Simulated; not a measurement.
Crystal: Cd2SeS.

```
CELL_PARAMETERS angstrom
4.29765 0.00000 0.00000
-2.14883 3.72188 0.00000
0.00000 0.00000 7.00787
ATOMIC_POSITIONS crystal
Cd 0.33333 0.66667 0.00964
Cd 0.00000 0.00000 0.49023
Se 0.33333 0.66667 0.62575
S 0.00000 0.00000 0.12238
```

The cell comes from a database or a generator and needn't be the stable form of this composition.

Base run:

| Property | Result |
| --- | --- |
| Program | unnamed code |
| Functional | PBEsol |
| Potentials or basis | built-in PAW |
| Cutoff | 420 eV |
| Density cutoff | 1680 eV |
| k mesh | 7 × 7 × 4 |
| Occupations | fermi-dirac, width 0.05 eV |
| Spin | no spin polarisation |

Its results: band gap on the k mesh 0.56 eV, direct; pressure -3.0 GPa; largest force 0.031 eV/Å.

Q: After a change of settings the same cell gave: band gap on the k mesh 0.41 eV, direct; pressure -4.8 GPa; largest force 0.023 eV/Å. Which change was it?
A. functional from PBEsol to r2SCAN; cutoff from 420 eV to 500 eV; density cutoff from 1680 eV to 2000 eV
B. k mesh from 7 × 7 × 4 to 12 × 12 × 4; occupations from fermi-dirac, width 0.05 eV to fixed; potential files from those of the base run to others of the same set
C. functional from PBEsol to LDA

A: C.

LDA binds more tightly than PBEsol, so the same cell stands under less pressure.

Caveats: the PAW data sets come from PBE, with cores solved anew for the run's functional, which leaves a small shift of forces and pressure.

Not every run made on this cell is shown here.

Timing: 5 timed runs behind this (inputs of 4 atoms) needed 9.6 s to 2 min of wall time each (median 31 s), on 1 to 2 threads of AMD EPYC 7R13 (Zen 3) or Intel Xeon at 2.3 GHz, plus one NVIDIA H100 GPU for one of the runs. Of these: PBEsol band structure (2 runs), 9.6 to 22 s each on 1 to 2 threads; r2SCAN band structure, 56 s on one thread. The times give a sense of scale, and aren't a controlled comparison. The hosts were shared with other jobs. The program was a development build.
